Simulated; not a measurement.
CaF2: the effect of functional

Crystal: CaF2.

```
Ca F
1.0
     3.77441    0.00000    0.00000
     0.00000    3.77441    0.00000
     0.00000    0.00000    3.04291
Ca F
1 2
Direct
  0.00000 0.00000 0.50000
  0.50000 0.00000 0.00000
  0.00000 0.50000 0.00000
```

The cell comes from a database or a generator and needn't be the stable form of this composition.

The cell isn't the ideal one: volume scaled by 1.02.

Alike in all runs:

| Item | Value |
| --- | --- |
| Program | unnamed code |
| Task | single point |
| Potentials or basis | built-in PAW |
| k mesh | 7 × 7 × 9 |
| Occupations | fermi-dirac, width 0.05 eV |
| Spin | no spin polarisation |

| functional | cutoff | gap on the mesh (eV) | pressure (GPa) |
| --- | --- | --- | --- |
| r2SCAN | 500 eV (not typed: the program's choice for these potentials) | 5.86 | -4.7 |
| LDA | 420 eV (not typed: the program's choice for these potentials) | 4.96 | -9.2 |
| PBEsol | 420 eV (not typed: the program's choice for these potentials) | ? | ? |

What does the run with functional PBEsol give?

gap on the mesh 5.10 eV; pressure -5.1 GPa.

Caveats: odd divisions of the mesh miss points on the zone boundary, where band edges often lie, so the gap on the mesh can be too wide; the PAW data sets come from PBE, with cores solved anew for the run's functional, which leaves a small shift of forces and pressure.

A k mesh can miss the band edges.

Runs at the PBE level aren't shown here.

Wall times with 3 atoms in the input: LDA single point, 1.8 s; PBEsol single point, 2.4 s; r2SCAN single point, 3.8 s. They ran on one thread of Intel Xeon at 2.3 GHz. Launch command: `dft run input.yaml --threads 1 --pin off --max-ram 3584MiB --backend cpu --events-out ev --progress --plain --runs-dir out`. The times give a sense of scale, and aren't a controlled comparison. The hosts were shared with other jobs. The program was a development build.
